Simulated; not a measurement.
Simulated. Plane-wave DFT: an element X is put into a periodic supercell of the crystal below and the atoms relax. X is one of the candidates, and is told by the neutral defect's formation energy over the elements (uncorrected), its moments where the run had spin, and its relaxed neighbours, eight at most.

```
cell
1.0
    -2.5131    2.5131    3.6859
     2.5131   -2.5131    3.6859
     2.5131    2.5131   -3.6859
Si O
2 4
Direct
  0.0000 0.0000 0.0000
  0.7500 0.2500 0.5000
  0.3750 0.2175 0.3425
  0.9675 0.6250 0.8425
  0.7825 0.1250 0.1575
  0.8750 0.0325 0.6575
```

- host atoms in supercell: 24
- functional: PBE
- wave cutoff: 420 eV
- k mesh: 2, 2, 2
- k shift: 0.5, 0.5, 0.5 mesh steps
- gaussian smearing: 0.02 eV
- start displacement: 0 angstrom
- electrons started on: no chosen atoms
- candidate elements: H, Mg, P, S, Y, Nb
- found formation energy: 3.728 eV
- found largest move from host sites: 0.836 angstrom

```tsv
supercell vector	supercell times a (host cell vectors)	supercell times b (host cell vectors)	supercell times c (host cell vectors)
A	-1	1	0
B	-1	-1	-2
C	-1	-1	0
```

```csv
change element,change kind,change place a (host cell vectors),change place b (host cell vectors),change place c (host cell vectors)
X,on O,-1.625,0.2175,-0.6575
```

```
found neighbour element  found neighbour distance (angstrom)
                     Si                                2.107
                     Si                                2.107
                      O                                2.901
                      O                                2.901
```

Which element is X?

S.

Caveats: the atoms kept the symmetry of the start, so a distorted state could lie lower; the supercell is small.

Cost: 5 timed runs behind this took 1.7 to 32 s of wall time each (median 7.6 s), on 8 threads of Arm Neoverse V1. Of these: PBE single point (24 atoms), 1.7 s; PBE cell relaxation (6 atoms), 7.6 s; PBE relaxation (24 atoms), 21 s; PBE phonon run, 32 s. Launch command: `dft run input.yaml --threads 8 --pin off --max-ram 16384MiB --backend cpu --events-out ev --progress --plain --runs-dir out`. The times give a sense of scale, and aren't a controlled comparison. The machines were shared with other jobs. The program was a development build.
